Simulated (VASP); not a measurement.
A run of VASP 6.6.1 is set up as follows.

File INCAR:

```
AGGAC    = 0.0          
ALGO     = Fast           # electronic algorithm
EDIFF    = 1E-6           # SCF threshold, eV
EDIFFG   = -0.01          # ionic threshold
ENCUT    = 680            # plane-wave cutoff, eV
GGA      = MK             # functional
IBRION   = 2              # ionic algorithm
ISIF     = 3              # what is computed and relaxed
ISMEAR   = -1             # smearing method
ISPIN    = 2              # spin polarisation
LASPH    = True           # aspherical terms in the spheres
LCHARG   = False          # write CHGCAR
LDAU     = True           # DFT+U
LDAUJ    = 0 0          
LDAUL    = 3 -1           # shell
LDAUPRINT= 1            
LDAUTYPE = 2            
LDAUU    = 4 0            # U, eV
LMAXMIX  = 6              # l up to which the mixer works
LORBIT   = 11             # projections on sites
LREAL    = False          # projectors in reciprocal space
LUSE_VDW = True         
LWAVE    = False          # write WAVECAR
MAGMOM   = 7 -3.5 0 0     # initial moments
NELM     = 100            # most SCF steps
NSW      = 60             # ionic steps
PARAM1   = 0.1234       
PARAM2   = 0.711357     
PREC     = Accurate       # precision mode
SIGMA    = 0.1            # smearing width, eV
ZAB_VDW  = -1.8867
```

The input KPOINTS:

```
k-points
0
Gamma
  8 8 8
```

POSCAR

```
GdS
1.0
    0.0000000000      2.7955983963      2.7955983963
    2.7955983963      0.0000000000      2.7955983963
    5.5911967926      5.5911967926      0.0000000000
Gd S
2 2
Direct
    0.0000000000      0.0000000000      0.0000000000
    0.0000000000      0.0000000000      0.5000000000
    0.5000000000      0.5000000000      0.2500000000
    0.5000000000      0.5000000000      0.7500000000
```

Potentials or basis: VASP PAW PBE potentials, release 64 (Gd_3, S), 4f in core.

Run with:

```sh
$ cat potpaw_PBE.64/Gd_3/POTCAR potpaw_PBE.64/S/POTCAR > POTCAR
$ mpirun -np 1 vasp_std > vasp.out
```

(1) What does it give for the space group after relaxing (to 0.05 Å)?

(2) Estimate the relaxed volume.

(3) What does it give for the band gap on the k mesh?

Answers

(1) Fm-3m (No. 225).

(2) 21.39 Å³/atom.

(3) none (metal or under the smearing width).

Caveat: U is put on an f shell that these potentials keep in the core, so it has next to no effect; the PAW data sets were made with another functional, which shifts forces and pressure a little; spin-orbit coupling is left out, which moves the levels of the heavy elements; the 4f electrons are frozen in the core as for a trivalent ion, so they carry no moment and show no levels.

Cost: the rev-vdW-DF2+U cell relaxation behind this (4 atoms in its input) took 27 min of wall time on one MPI rank of Intel Xeon Platinum 8559C (Emerald Rapids). The host was shared with other jobs.
